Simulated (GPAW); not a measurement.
Runs of GPAW 26.7.0 on MnS. Symmetry: F-43m, No. 216, cubic system. Conventional cell: a = 4.947 Å, b = 4.947 Å, c = 4.947 Å, α = 90.00°, β = 90.00°, γ = 90.00°. Mn (site symmetry -43m) has 4 S at 2.14 Å as nearest neighbours. S (site symmetry -43m) has 4 Mn at 2.14 Å as nearest neighbours. The cell is a database's computed one.

```tsv
task	level	potentials or basis	cell	band path	band points	optimizer	fmax	max steps	pressure (GPa)	moment (μB)
band structure	PBEsol	PAW data sets generated in the run's folder for this functional, pw	as given	GXWKGLUWLK,UX	100	-	-	-	-2.3	(b)
band structure	RPBE	the program's PAW data sets (release 1.2.1) made for this functional, pw	as given	GXWKGLUWLK,UX	100	-	-	-	(a)	0.20
relaxation of cell and atoms	PBEsol	PAW data sets generated in the run's folder for this functional, pw	relaxed	-	-	LBFGS	0.02 eV/Å	60	0.0	0.20
band structure	LDA	the program's PAW data sets (release 1.2.1) made for this functional, pw	as given	GXWKGLUWLK,UX	100	-	-	-	-7.2	0.12
```

Alike in all rows: spin collinear, ferromagnetic start; k mesh 9 × 9 × 9; cutoff (eV) 600; smearing fermi-dirac 0.05 eV.

Q: Fill in the values left out.

A: (a) 7.8; (b) 0.22.

Caveats: the moment fell far below its start of 4 μB, so a state of higher moment may lie lower in energy; each step starts from the last one's moments, so a moment once lost doesn't come back (some runs); the real-space grid changes only in steps as the cell moves (some runs).

Runs at the PBE level aren't shown here.

Wall times with 2 atoms in the input: LDA band structure, 70 s; RPBE band structure, 80 s; PBEsol band structure, 85 s; PBEsol cell relaxation, 99 s. They ran on one thread of Arm Neoverse V2. This isn't a like-for-like benchmark. The hosts were shared, so the times are rough.
